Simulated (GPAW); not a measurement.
ZnSnO3:

```
Sn Zn O
1.0
     2.67545    1.54467    4.74148
    -2.67545    1.54467    4.74148
     0.00000   -3.08934    4.74148
Sn Zn O
2 2 6
Direct
  0.50184 0.50184 0.50184
  0.00184 0.00184 0.00184
  0.78407 0.78407 0.78407
  0.28407 0.28407 0.28407
  0.39277 0.10711 0.71281
  0.71281 0.39277 0.10711
  0.10711 0.71281 0.39277
  0.21281 0.60711 0.89277
  0.60711 0.89277 0.21281
  0.89277 0.21281 0.60711
```

The cell comes from a database or a generator and needn't be the stable form of this composition.

Base run:

```yaml
Program: GPAW 26.7.0
Functional: PBE
Potentials_or_basis: GPAW PAW data sets (gpaw-data 1.2.1)
Cutoff: 800 eV
Basis: pw
k_mesh: 4 × 4 × 4
Occupations: fermi-dirac, width 0.05 eV
Spin: no spin polarisation
```

Its results: band gap on the k mesh 1.08 eV, direct; pressure -1.7 GPa; largest force 0.036 eV/Å.

The run is repeated on the same cell with these changes: functional from PBE to PBEsol; potentials or basis from GPAW PAW data sets (gpaw-data 1.2.1) to PAW data sets generated in the run's folder for this functional. What comes out?

Band gap on the k mesh 1.00 eV, direct; pressure -8.0 GPa; largest force 0.076 eV/Å.

Caveats: spin-orbit coupling is left out, which moves the levels of the heavy elements.

Wall times with 10 atoms in the input: PBEsol band structure, 23 min; PBE band structure, 24 min. They ran on one thread of Intel Xeon at 2.7 GHz. Each time covers all that its run computed. The hosts were shared with other jobs, which can slow a run.
